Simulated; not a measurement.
Crystal: MnI2.

```
CELL_PARAMETERS angstrom
4.16000 0.00000 0.00000
-2.08000 3.60267 0.00000
0.00000 0.00000 6.82000
ATOMIC_POSITIONS crystal
I 0.66667 0.33333 0.75000
I 0.33333 0.66667 0.25000
Mn 0.00000 0.00000 0.00000
```

| Item | Value |
| --- | --- |
| Program | unnamed code |
| Task | relaxation of cell and atoms |
| Functional | PBEsol |
| Potentials or basis | built-in PAW |
| Cutoff | 420 eV (not typed: the program's choice for these potentials) |
| k mesh | 7 × 7 × 4 |
| Occupations | fermi-dirac, width 0.05 eV |
| Spin | collinear spin, ferromagnetic start |
| Starting moments | [0.0, 0.0, 4.0] μB |

At the start: volume 34.07 Å³/atom.

**Question.** How do energy, volume and symmetry change on relaxing?

**Answer.** It ends after 7 steps and the volume is 32.85 Å³/atom (-3.6 %); space group P-3m1 (No. 164, to 0.05 Å); moment 5.00 μB per cell.

Step by step:
```csv
step,energy change (eV),largest force (eV/Å),volume (Å³)
1,0.0000,0.5328,102.21
2,-0.0476,0.3670,101.26
3,-0.0780,0.0206,99.06
4,-0.0795,0.0073,98.25
5,-0.0797,0.0015,98.31
6,-0.0797,0.0028,98.55
7,-0.0791,0.0029,98.55
```

Final structure:
```
I Mn
1.0
     4.06000    0.00000    0.00000
    -2.03000    3.51606    0.00000
     0.00000    0.00000    6.90344
I Mn
2 1
Cartesian
  2.0300 1.1720 5.2661
  0.0000 2.3440 1.6373
  0.0000 0.0000 0.0000
```

Caveat: the plane-wave basis is chosen anew once the cell has moved, so the energies of steps on either side of that aren't comparable; this functional lacks dispersion, which binds the layers, so the pressure and a relaxed spacing across them are unreliable; the PAW data sets come from PBE, with cores solved anew for the run's functional, which leaves a small shift of forces and pressure.

The PBEsol cell relaxation behind this (3 atoms in its input) took 1.7 min (wall time) on 2 threads of Intel Xeon at 2.5 GHz (Skylake/Cascade Lake), with a peak memory of 0.52 GiB. Command: `dft run input.yaml --threads 2 --pin off --max-ram 5632MiB --backend cpu --events-out ev --progress --plain --runs-dir out`. The host was shared with other jobs. The program was a development build.
